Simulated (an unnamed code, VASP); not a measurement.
## One calculation of CsH, two programs

```
Cs H
1.0
     0.00000    3.12292    3.12292
     3.12292    0.00000    3.12292
     3.12292    3.12292    0.00000
Cs H
1 1
Cartesian
  0.0000 0.0000 0.0000
  3.1229 3.1229 3.1229
```

Change from the starting cell: volume scaled by 0.94.

Alike in both runs: task single point; functional PBEsol; k mesh 7 × 7 × 7; occupations fermi-dirac, width 0.05 eV; no spin polarisation.

```csv
,VASP,unnamed code
version,VASP 6.6.1,unnamed code
potentials or method,"VASP PAW PBE potentials, release 64 (Cs_sv, H)",unnamed-code PAW
plane-wave cutoff (eV),520,420
valence electrons in the cell,10,10
```

|  | VASP | unnamed code | unnamed code less VASP |
| --- | --- | --- | --- |
| gap on the k mesh at the Fermi level (eV) | 2.32 | 2.34 | +0.016 |
| least direct gap on the mesh (eV) | 2.32 | 2.34 | +0.016 |
| pressure (GPa) | 0.1 | 0.0 | -0.03 |

The functional is the same, so the differences come from potentials, cutoffs and numerics.

Caveats: spin-orbit coupling is left out, which moves the levels of the heavy elements; the PAW data sets were made with another functional, which shifts forces and pressure a little (VASP); an odd mesh through Γ misses points on the zone boundary, where band edges often lie (VASP); odd divisions of the mesh miss points on the zone boundary, where band edges often lie, so the gap on the mesh can be too wide (unnamed code); the PAW data sets come from PBE, with cores solved anew for the run's functional, which leaves a small shift of forces and pressure (unnamed code).

Cost of the runs:

- unnamed code: 0.74 s of wall time on 2 threads of an Arm Neoverse V2, started by `dft run input.yaml --threads 2 --pin off --max-ram 5632MiB --backend cpu --events-out ev --progress --plain --runs-dir out`.

Each time is that of a single run on a shared host, so it is rough. A time includes anything else that the run computed. The unnamed code was a development build.
